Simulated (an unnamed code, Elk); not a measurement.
CdO by two all-electron programs

```yaml
crystal:
  lattice:
    - [0.00000, 2.34815, 2.34815]
    - [2.34815, 0.00000, 2.34815]
    - [2.34815, 2.34815, 0.00000]
  atoms:
    - { symbol: Cd, position: [0.00000, 0.00000, 0.00000] }
    - { symbol: O, position: [0.50000, 0.50000, 0.50000] }
```

Atoms are numbered in the order listed.

The geometry is COD entry 9006671, unchecked; take it as a test cell.

Levels of theory: DFT, PBE, all-electron LAPW, scalar-relativistic (unnamed code); DFT, PBE, all-electron APW+lo, Dirac cores, scalar-relativistic bands (Elk 11.2.3 with local patches).

For LAPW: a Γ-centred 11×11×11 k mesh, Fermi–Dirac smearing of 0.02 eV, basis error target 0.5 meV/atom, no spin polarisation. Elk uses a Γ-centred 10×10×10 k mesh, Fermi–Dirac smearing of 0.0272 eV, R·Kmax = 8 on the mean sphere radius, lmax = 10.

Levels are in eV from the Fermi level of each run, named by the unnamed code's filling and matched by band index.

```
                                         quantity  unnamed    Elk  difference
third level below zero at X (0.500, 0.000, 0.500)  -4.369  -4.404      -0.035
  highest filled level at X (0.500, 0.000, 0.500)  -2.368  -2.404      -0.036
    lowest empty level at X (0.500, 0.000, 0.500)   3.881   3.862      -0.019
third level below zero at W (0.500, 0.250, 0.750)  -3.037  -3.069      -0.032
  highest filled level at W (0.500, 0.250, 0.750)  -1.913  -1.944      -0.031
    lowest empty level at W (0.500, 0.250, 0.750)   5.993   5.975      -0.018
third level below zero at K (0.375, 0.375, 0.750)  -3.439  -3.471      -0.032
  highest filled level at K (0.375, 0.375, 0.750)  -1.310  -1.342      -0.032
    lowest empty level at K (0.375, 0.375, 0.750)   5.423   5.406      -0.017
```

How closely do the listed levels (all under 8 eV) agree, and where least?

On average within 28 meV; the largest difference is 36 meV, for the highest filled level at X (0.500, 0.000, 0.500). Mesh, smearing or basis can differ between the runs, so the differences give a measure of numerical error and don't rank the programs.

Wall-clock times with 2 atoms in the input: unnamed code, 17 s on one thread (processor not recorded). The times give a sense of scale. Some hosts were shared, so the times are rough. The unnamed code was a development build.
